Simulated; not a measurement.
CdS: field gradients at two levels of theory

Cell: a Materials Project structure (computed, not necessarily an observed phase), whose atoms a relaxation with PBE at fixed cell left in place.

```
Cd S
1.0
     4.16884    0.00000    0.00000
    -2.08442    3.61032    0.00000
     0.00000    0.00000    6.77962
Cd S
2 2
Direct
  0.66667 0.33333 0.50022
  0.33333 0.66667 0.00022
  0.66667 0.33333 0.87678
  0.33333 0.66667 0.37678
```

Sites (sets of like atoms) are named by element and the number of their first atom in this list.

First run. All values are calculated (DFT, PBE, plane waves and PAW, scalar-relativistic, 420 eV cutoff, Γ-centred 9×9×5 k-points, Fermi–Dirac smearing 0.01 eV), not measured.

| site | atom | V_zz (10²¹ V/m²) | η |
| --- | --- | --- | --- |
| Cd | 1 | 0.24 | 0.00 |

Second run. The same atoms and settings, except that the functional is r2SCAN and the cutoff is 500 eV.

**Question.** Given the first result, estimate the second.

**Answer.** 

```
site  atom  V_zz     η  change of V_zz
  Cd     1  0.29  0.00           +0.05
```

The largest change of V_zz is on Cd, from 0.24 to 0.29. Sites with |V_zz| of 0.02 or less aren't listed.

For the first run: Without spin–orbit coupling (the program notes it for Cd) the gradients can shift by some per cent, and by up to a factor of two, as the program warns.
For the second run: Without spin–orbit coupling (the program notes it for Cd) the gradients can shift by some per cent, and by up to a factor of two, as the program warns.

Timing: of two timed runs behind this (inputs of 4 atoms), the shorter took 36 s of wall time and the longer 64 s, on one thread of Arm Neoverse N1. Launch command: `dft run input.yaml --threads 1 --pin off --max-ram 3072MiB --backend cpu --events-out ev --progress --plain --runs-dir out`. The hosts were shared with other jobs. The program was a development build.
